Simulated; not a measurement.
Structure from Materials Project entry mp-2434 (possibly hypothetical), not relaxed further.

SrTl: DFT, PBEsol, all-electron PAW with datasets made for the crystal, scalar-relativistic.

```yaml
crystal:
  lattice:
    - [4.06285299, 0.0, 0.0]
    - [0.0, 4.06285299, 0.0]
    - [0.0, 0.0, 4.06285299]
  atoms:
    - { symbol: Sr, position: [0.0, 0.0, 0.0] }
    - { symbol: Tl, position: [0.5, 0.5, 0.5] }
kpoints:
  mp_grid: { grid: [10, 10, 10] }
  band_path:
    path:
      - [0.0, 0.0, 0.0]
      - [0.0, 0.5, 0.0]
      - [0.5, 0.5, 0.0]
      - [0.0, 0.0, 0.0]
      - [0.5, 0.5, 0.5]
      - [0.0, 0.5, 0.0]
      - [0.5, 0.5, 0.5]
      - [0.5, 0.5, 0.0]
    npoints: 8
scf:
  occupations: { method: fermi_dirac, width: 0.05 }
hamiltonian:
  xc: pbesol
  pseudopotentials: { kind: all_electron, datasets: crystal }
output:
  forces: true
  stress: true
  eigenvalues: true
  efg: { contact_densities: true }
```

Output:

```
hamiltonian.pseudopotentials.datasets: crystal makes datasets for this crystal and solves the spheres of its atoms anew in each pass: cutoff 240.0 eV, the density's 960.0 eV; for an error of 0.50 meV an atom under PBE, 1.0 meV for the cell; an energy difference from a run of another recipe may be off by several times the error for the cell, under r2SCAN by more, where some 0.1 meV an atom stays at smaller errors; Sr in spheres of 1.376 Å, 10 of its electrons in bands; Tl in spheres of 1.376 Å, 13 of its electrons in bands
band count auto-derived: 18 (N_el = 23.0; filled up to band 12; 16 by the electrons, moments and atoms)
Sr, Tl: output.efg is read without spin–orbit coupling, which moves field gradients at and beside such atoms by some per cent and up to a factor of two; PAW files take it under magnetization.noncollinear and magnetization.spin_orbit
Engine: dft
Pseudopotentials: kind: all_electron
Pseudopotential: Sr, paw, valence charge 10, recommended cutoff 240 eV (normal), Koelling and Harmon's equation, gaussian nucleus
Pseudopotential: Tl, paw, valence charge 13, recommended cutoff 240 eV (normal), Koelling and Harmon's equation, gaussian nucleus
Functional definition: PBEsol
  exchange = pbesol_x
  correlation = pbesol_c
Crystal: 2 atoms, lattice volume = 67.065 Å³
Basis set: ecut = 240 eV, 587 PW (Γ), exchange–correlation on 48×48×48 points (8 copies of the dense FFT grid, shifted against one another)
Bands: 18, of which v1, the nominal top of the filled ones, is band 12 counted from 1 (11 counted from 0)
Symmetry: 48 space group operations
Space group: Pm-3m (ITA 221), of the structure as read, at distance tolerance 4.1e-5 Å
k-points: 56 of 1000
Non-local potential: Sr, projectors of the file, l = 0: 2, l = 1: 2, l = 2: 2
Non-local potential: Tl, projectors of the file, l = 0: 1, l = 1: 1, l = 2: 2
PAW form: soft (Blöchl's): semilocal exchange-correlation on the pseudo side does not see the compensation charge
PAW one-centre angular grid: Sr, 110 points (default); XC on its mesh's 1893 points in the sphere
PAW one-centre angular grid: Tl, 590 points (default); XC on its mesh's 1811 points in the sphere
Initial density: superposition of atomic densities (neutral atoms: chi_scale 0, normalization atom)
Initial wavefunctions: pseudopotential atomic-orbital guess
Functional: x = pbesol(κ = 0.804, μ = 0.12345679012345678), c = pbesol(β = 0.046)
iter 1 solved again at ethr=1.43e-3 eV; its pass at ethr=1.00e-1 eV (dr2=3.30e-1 eV) is discarded
SCF iter   1: F=—  HF=-637095.937773 eV  |F-HF|=—  |Δ(HF+E_count)|=         —  Δρ=2.00e-2  dr2=3.14e-1  ethr=1.43e-3  ⟨swp⟩=3.3  Hψ=6063  notcnv=0
preconditioner: auto → Kerker (q_TF=auto, 2.283 Å⁻¹)  [metal: Δε(μ)=0.068 eV  Ē_g=14.675 eV  σ=0.050 eV  W_gap=0.33  n_scr=18 (ndim 8)  ℏωp=20.8 eV  f_vac=0.000  D(μ)=0.46/eV (n_scr^D=0)]
SCF iter   2: F=—  HF=-637095.879559 eV  |F-HF|=—  |Δ(HF+E_count)|=   5.82e-2  Δρ=1.17e-2  dr2=1.14e-1  ethr=1.37e-3  ⟨swp⟩=2.1  Hψ=2019  notcnv=0
iter 3 solved again at ethr=1.97e-5 eV; its pass at ethr=4.94e-4 eV (dr2=4.52e-3 eV) is discarded
SCF iter   3: F=—  HF=-637095.843822 eV  |F-HF|=—  |Δ(HF+E_count)|=   3.57e-2  Δρ=2.29e-3  dr2=4.45e-3  ethr=1.97e-5  ⟨swp⟩=2.0  Hψ=4779  notcnv=0
SCF iter   4: F=—  HF=-637095.845984 eV  |F-HF|=—  |Δ(HF+E_count)|=   2.16e-3  Δρ=1.47e-3  dr2=1.51e-3  ethr=1.94e-5  ⟨swp⟩=3.0  Hψ=1953  notcnv=0
SCF iter   5: F=—  HF=-637095.846966 eV  |F-HF|=—  |Δ(HF+E_count)|=   9.82e-4  Δρ=2.29e-4  dr2=7.14e-5  ethr=6.55e-6  ⟨swp⟩=3.0  Hψ=2934  notcnv=0  defer=1
SCF iter   6: F=—  HF=-637095.846978 eV  |F-HF|=—  |Δ(HF+E_count)|=   1.26e-5  Δρ=1.03e-4  dr2=1.16e-5  ethr=3.11e-7  ⟨swp⟩=3.0  Hψ=2035  notcnv=0  defer=1
SCF iter   7: F=—  HF=-637095.846978 eV  |F-HF|=—  |Δ(HF+E_count)|=   8.24e-7  Δρ=3.86e-5  dr2=1.83e-6  ethr=5.03e-8  ⟨swp⟩=3.0  Hψ=1803  notcnv=0  defer=1
SCF iter   8: F=-637095.846977 eV  HF=-637095.846977 eV  |F-HF|=4.96e-8  |Δ(HF+E_count)|=   3.02e-7  Δρ=6.45e-6  dr2=3.29e-8  ethr=7.98e-9  ⟨swp⟩=3.0  Hψ=1826  notcnv=0  defer=1
SCF 1 converged in 8 iterations: F = -637095.846977 eV  dr2 = 3.29e-8
  Residual-converged pass: ⟨swp⟩=4.0  Hψ=2373  notcnv=0  max |occ|·‖R‖ = 5.2e-6 eV (tolerance 5.3e-6 eV)  dr2=2.99e-8  dr2_onsite=2.57e-8  max |Δocc| = 1.7e-8
  greatest PAW one-centre occupation: 0.985 electrons in one spin orbital (limit 2), on the Sr atom at site 0 (counted from 0), in its partial waves of l = 0
NSCF: frozen V_eff on 57 k-points
SCF converged after 8 iterations
Free energy (F): -637095.846977 eV
Harris-Foulkes:  -637095.846977 eV  (|F-HF|=4.96e-8)
Internal energy: -637095.842304 eV  (E = F + TS)
E sigma→0 (E₀):  -637095.844640 eV
Entropy (-TS):   -0.004674 eV (-2.337 meV/atom)
Past the cutoff: the bands carry plane waves up to 1.75 times it, of which those up to 1.5 times it add -0.000595 eV an atom, each by itself; the spheres take 0.000622 eV an atom off the energy for waves past 1.75 times it
By the cutoff:   a pressure is off by up to 0.008 GPa (1.2 times the spheres' own share and the shells' term, over an atom's volume, and 0.004 GPa: a bound that held against runs at twice the plane waves)
Past the cutoffs: a stress includes 0.0017 GPa for waves and charges beyond them, in addition to the slope of what the spheres take
In the spheres:  the bands' charges fall short by 1.0e-6 e at most (sound up to 1e-3)
Fermi energy:    11.603340 eV
--- Per-component energies (eV) ---
  The terms above E_closure are by the made datasets' own strengths, without shells solved beside the bands.
--- Forces (eV/Å), atoms counted from 1 ---
  atom   1  Sr    -0.00000000    -0.00000000    -0.00000000
  atom   2  Tl     0.00000000    -0.00000000     0.00000000
  max |Σ_I F_I| component: 6.31e-30 eV/Å
--- Stress (GPa, compression-positive) ---
       -0.856811       0.000000      -0.000000
        0.000000      -0.856811      -0.000000
       -0.000000      -0.000000      -0.856811
  P = ⅓ Tr σ = -0.8568 GPa (-8.568 kbar)
--- PAW observables at the nuclei: V_zz in 10²¹ V/m², potentials from the cell's mean, atoms counted from 1 ---
  atom   1  Sr V_zz =    +0.000000   η = 0.0000   by run symmetry: forbidden
            electrostatic potential = -5508.245015 V   contact ρ = 400459.451542 e/Å³
  atom   2  Tl V_zz =    -0.000000   η = 0.0000   by run symmetry: forbidden
            electrostatic potential = -17128.802694 V   contact ρ = 15254202.563697 e/Å³
--- Band table (eV; the first three rows and the last of 56) ---
  k-point 0: bands = ["-24.1244", "-6.0940", "-6.0940", "-6.0940", "0.2078", "0.2078", "0.3192", "0.3192", "0.3192", "3.7911", "12.8491", "12.8491", "14.4134", "14.4134", "14.4134", "15.7927"]
  k-point 1: bands = ["-24.1234", "-6.1152", "-6.0928", "-6.0928", "0.2093", "0.2220", "0.3170", "0.3170", "0.3200", "3.8889", "12.4108", "12.8800", "14.1235", "14.2450", "14.2450", "16.6347"]
  k-point 2: bands = ["-24.1209", "-6.1700", "-6.0896", "-6.0896", "0.2132", "0.2593", "0.3114", "0.3114", "0.3220", "4.1700", "11.2474", "12.9653", "13.8898", "13.8898", "14.4336", "16.6342"]
  k-point 55: bands = ["-24.0948", "-6.2486", "-6.2486", "-6.2486", "0.2643", "0.2643", "0.2643", "0.4446", "0.4446", "6.8956", "10.2134", "10.2134", "10.2134", "15.8251", "15.8251", "15.8251"]
```

The run behind this (2 atoms in its input) took 13 s of wall time on one thread (processor not recorded). The program was a development build.
